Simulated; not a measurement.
Input and command of a calculation (plane waves; scalar-relativistic PAW potentials unless the input names others):

```yaml
crystal:
  lattice:
    - [3.0845996707, 0.0, 0.0]
    - [-1.5422998354, 2.75396049, 0.0]
    - [0.0, 0.0, 5.166]
  atoms:
    - { symbol: Ga, position: [0.3333333333, 0.6666666667, 0.0] }
    - { symbol: Ga, position: [0.6666666667, 0.3333333333, 0.5] }
    - { symbol: "N", position: [0.3333333333, 0.6666666667, 0.375] }
    - { symbol: "N", position: [0.6666666667, 0.3333333333, 0.875] }
basis:
  ecutwfc: 420
kpoints:
  mp_grid: { grid: [12, 12, 6] }
hamiltonian:
  xc: pbesol
  hubbard: { sites: [{ species: "N", l: p, u_eff: 40.0 }] }
scf:
  occupations: { method: gaussian, width: 0.05 }
  max_iter: 100
output:
  forces: true
  eigenvalues: true
  stress: true
```

```bash
dft run input.yaml --threads 1 --pin off --max-ram 1228MiB --backend cpu --events-out ev --progress --plain --runs-dir out
```

Abridged log:
```
Basis set: ecut = 420 eV, 849 PW (Γ), exchange–correlation on 48×48×72 points (8 copies of the dense FFT grid, shifted against one another)
Bands: 22, of which v1, the nominal top of the filled ones, is band 18 counted from 1 (17 counted from 0)
Symmetry: 4 space group operations
k-points: 172 of 864 (time reversal used)
SCF iter   1: F=—  HF=-8186.862363 eV  |F-HF|=—  |Δ(HF+E_count)|=         —  Δρ=1.01e-1  dr2=4.33e0  ethr=3.10e-3  ⟨swp⟩=4.6  Hψ=14890  notcnv=0
SCF iter   2: F=—  HF=-8200.317391 eV  |F-HF|=—  |Δ(HF+E_count)|=    1.35e1  Δρ=1.12e-1  dr2=6.19e0  ethr=3.10e-3  ⟨swp⟩=2.0  Hψ=8917  notcnv=0
SCF iter   3: F=—  HF=-8208.670933 eV  |F-HF|=—  |Δ(HF+E_count)|=    8.35e0  Δρ=4.67e-2  dr2=4.02e-1  ethr=3.10e-3  ⟨swp⟩=4.1  Hψ=9666  notcnv=0
SCF iter   4: F=—  HF=-8208.471870 eV  |F-HF|=—  |Δ(HF+E_count)|=   1.99e-1  Δρ=2.11e-2  dr2=9.36e-2  ethr=1.12e-3  ⟨swp⟩=2.0  Hψ=8822  notcnv=0
SCF iter   5: F=—  HF=-8208.515056 eV  |F-HF|=—  |Δ(HF+E_count)|=   4.32e-2  Δρ=1.01e-2  dr2=4.28e-2  ethr=2.60e-4  ⟨swp⟩=2.2  Hψ=8794  notcnv=0
SCF iter   6: F=—  HF=-8208.526068 eV  |F-HF|=—  |Δ(HF+E_count)|=   1.10e-2  Δρ=3.47e-3  dr2=6.58e-3  ethr=1.19e-4  ⟨swp⟩=3.0  Hψ=7579  notcnv=0
SCF iter   7: F=—  HF=-8208.530328 eV  |F-HF|=—  |Δ(HF+E_count)|=   4.26e-3  Δρ=3.84e-4  dr2=7.24e-5  ethr=1.83e-5  ⟨swp⟩=2.1  Hψ=7548  notcnv=0
SCF iter   8: F=—  HF=-8208.530499 eV  |F-HF|=—  |Δ(HF+E_count)|=   1.71e-4  Δρ=9.66e-5  dr2=3.65e-6  ethr=2.01e-7  ⟨swp⟩=2.0  Hψ=7622  notcnv=0
SCF iter   9: F=-8208.530503 eV  HF=-8208.530503 eV  |F-HF|=4.33e-8  |Δ(HF+E_count)|=   3.94e-6  Δρ=8.37e-6  dr2=3.26e-8  ethr=2.78e-10  ⟨swp⟩=4.0  Hψ=20185  notcnv=0
SCF 1 converged in 9 iterations: F = -8208.530503 eV  dr2 = 3.26e-8
SCF converged after 9 iterations
Free energy (F): -8208.530503 eV
Harris-Foulkes:  -8208.530503 eV  (|F-HF|=4.33e-8)
Internal energy: -8208.530503 eV  (E = F + TS)
E sigma→0 (E₀):  -8208.530503 eV
Fermi energy:    7.724384 eV
--- Forces (eV/Å), atoms counted from 1 ---
  atom   1  Ga     0.00000000     0.05714479    -0.22971840
  atom   2  Ga     0.00000000    -0.05714479    -0.22971840
  atom   3  N      0.00000000     0.07840727     0.22965430
  atom   4  N      0.00000000    -0.07840727     0.22965430
--- Stress (GPa, compression-positive) ---
      -13.848499       0.000000       0.000000
        0.000000     -24.038098       0.000000
        0.000000       0.000000     -31.221025
  P = ⅓ Tr σ = -23.0359 GPa (-230.359 kbar)
Occupation matrices written to <dir>
```

Task: What should be changed?

Result: The fault is an enormous or negative U (hamiltonian.hubbard: not typed → {"sites": [{"species": "N", "l": "p", "u_eff": 40.0}]}, the first being the value of the sound run). Setting it back cures it. The run converged all the same, with an energy at zero smearing 9.3 eV/atom above the reference's (the Hamiltonian itself differs), pressure -23.04 GPa, largest force 0.243 eV/Å, gap on the mesh 12.82 eV, so convergence alone doesn't show that an input is right. A reference run from the same start on usual settings converged with pressure 7.43 GPa, largest force 0.334 eV/Å, gap on the mesh 1.98 eV.

Cost: 3 timed runs behind this (inputs of 4 atoms) needed 2.4 to 9.6 s of wall time each, on one thread (processor not recorded). The program was a development build.
